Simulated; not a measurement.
Runs of the program on LaS. It takes space group Fm-3m (No. 225, cubic). Conventional cell: a = 5.854 Å, b = 5.854 Å, c = 5.854 Å, α = 90.00°, β = 90.00°, γ = 90.00°. Around La (site symmetry m-3m) lie 6 S at 2.93 Å. Around S (site symmetry m-3m) lie 6 La at 2.93 Å.

```tsv
task	level	U	cell	k mesh	cutoff (eV)	smearing	gap on the mesh (eV)	pressure (GPa)	relaxed volume (Å³/atom)
single point	PBEsol	-	as given	8 × 8 × 8	168	gaussian 0.1 eV	none	(b)	-
relaxation of cell and atoms	RPBE	-	relaxed	8 × 8 × 8	-	fermi-dirac 0.05 eV	-	0.0	26.09
elastic constants	LDA	-	as given	6 × 6 × 6	177	fermi-dirac 0.05 eV	none	-3.9	-
relaxation of cell and atoms	BLYP	-	relaxed	8 × 8 × 8	-	fermi-dirac 0.05 eV	-	0.0	(a)
relaxation of cell and atoms	LDA+U	La f U = 4.0 eV	relaxed	8 × 8 × 8	-	fermi-dirac 0.05 eV	none	0.0	24.31
phonons	PBEsol	-	as given	6 × 6 × 6	178	fermi-dirac 0.05 eV	none	-	-
relaxation of cell and atoms	revPBE+D4	-	relaxed	8 × 8 × 8	-	fermi-dirac 0.05 eV	-	0.0	24.65
relaxation of cell and atoms	revPBE	-	relaxed	8 × 8 × 8	-	fermi-dirac 0.05 eV	-	0.0	25.91
```

Alike in all rows: potentials or basis all-electron LAPW, scalar-relativistic; no spin polarisation; basis error allowed 0.001 eV/atom.

Problem. Estimate the missing entries.

Solution. (a) 26.91; (b) -2.0.

Caveats: the k mesh is thin for a metal, which can move the energy by tens of meV per atom (some runs); a metal's response needs a denser mesh (some runs); the cell is more than 3 GPa from zero pressure, which shifts response properties (some runs); elastic constants of metals need much finer meshes, so these are rough (some runs); U is the effective U less J, on atomic orbitals that reach past the spheres (some runs); U without spin polarisation on a metal has little footing (some runs).

A k mesh can miss the band edges, and the runs leave out spin-orbit coupling on La.

A gap of «none» marks a metal or a gap under the smearing width.

Runs at the PBE level aren't shown here.

Timing: 8 timed runs behind this took 3.5 to 19 s of wall time each (median 12 s), on 2 threads of Arm Neoverse V1. Among them: PBEsol single point (2 atoms), 3.5 s; revPBE cell relaxation (2 atoms), 11 s; PBEsol phonon run, 12 s; RPBE cell relaxation (2 atoms), 12 s; LDA+U cell relaxation (2 atoms), 16 s; LDA elastic-constant run (2 atoms), 19 s. Launch command: `dft run input.yaml --threads 2 --pin off --max-ram 6144MiB --backend cpu --events-out ev --progress --plain --runs-dir out`. Each time covers all that its run computed. The hosts were shared, so the times are rough. The program was a development build.
